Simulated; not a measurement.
OH3Br (R3m) from a database structure, relaxed with r2SCAN+rVV10 in a PAW code. The symmetry is R3m (No. 160, trigonal); a = 5.044 Å, c = 8.612 Å in the conventional setting, 12.65 Å³ an atom. H is surrounded by 1 O at 1.01 Å and 1 Br at 2.09 Å; Br is surrounded by 3 H at 2.09 Å; O is surrounded by 3 H at 1.01 Å.

The axes x, y and z are those of this cell:
```xyz
5
Lattice="3.2155 -2.5218 0.1449 3.2155 2.5218 0.1449 -1.4173 0.0000 3.8354" Properties=species:S:1:pos:R:3 pbc="T T T"
H     1.5224    0.0000    1.4453
H     2.1125   -0.8275    2.7516
H     2.1125    0.8275    2.7516
Br   -1.3610    0.0000    3.7965
O     2.2243    0.0000    2.1768
```

Unstrained: With PBE the gap is 4.411 eV and direct, at Γ. With r2SCAN the gap is 5.000 eV and direct, at Γ. The HSE06 gap is direct at Γ: 5.666 eV. Meshes: PBE 6×6×6, r2SCAN 6×6×6, HSE06 4×4×4. Strains are changes of length per length. After each strain the atoms were relaxed again with r2SCAN+rVV10 within the symmetry that the strain leaves, so tilts or polar shifts that break it weren't tested; points keep the names that they have in the unstrained zone. (Simulation; spin polarisation is off.)

Q: Estimate what biaxial +2.17 % in x and y, z held does to the gap.

A: PBE: the gap goes from 4.411 to 4.305 eV (-0.106 eV); with r2SCAN the top three valence levels at Γ, grouped 1+2 from the top over 533 meV, become 1+1+1 over 599 meV. r2SCAN: the gap goes from 5.000 to 4.885 eV (-0.115 eV). HSE06: the gap goes from 5.666 to 5.551 eV (-0.115 eV).

Q: Estimate what uniaxial +4.51 % along x, other directions held does to the gap.

A: PBE: the gap goes from 4.411 to 4.376 eV (-0.035 eV); with r2SCAN the top three valence levels at Γ, grouped 1+2 from the top over 533 meV, become 1+1+1 over 555 meV. r2SCAN: the gap goes from 5.000 to 4.953 eV (-0.047 eV). HSE06: the gap goes from 5.666 to 5.620 eV (-0.046 eV).

Q: Estimate what isotropic -5.15 % on every length does to the gap.

A: PBE: the gap goes from 4.411 to 4.872 eV (+0.461 eV); with r2SCAN the top three valence levels at Γ, grouped 1+2 from the top over 533 meV, become 1+2 over 380 meV. r2SCAN: the gap goes from 5.000 to 5.502 eV (+0.502 eV). HSE06: the gap goes from 5.666 to 6.163 eV (+0.497 eV).

The runs are scalar-relativistic, without spin-orbit coupling.

The meshes of the hybrids are coarse, so their gaps aren't converged to the digits shown.

The splittings at Γ are without spin-orbit coupling, which regroups them where it is of like size or larger.

Wall time of the runs with 5 atoms in the input: PBE single point (4 runs), 1.6 to 2 s each; r2SCAN single point (4 runs), 3.8 to 4.5 s each; HSE06 single point (4 runs), 26 to 33 s each. They ran on 4 threads of Intel Xeon Platinum 8259CL (Skylake/Cascade Lake). Launch command: `dft run input.yaml --threads 4 --pin off --max-ram 4608MiB --backend cpu --events-out ev --progress --plain --runs-dir out`. The times give a sense of scale, and aren't a controlled comparison. The hosts were shared, so the times are rough. The program was a development build.
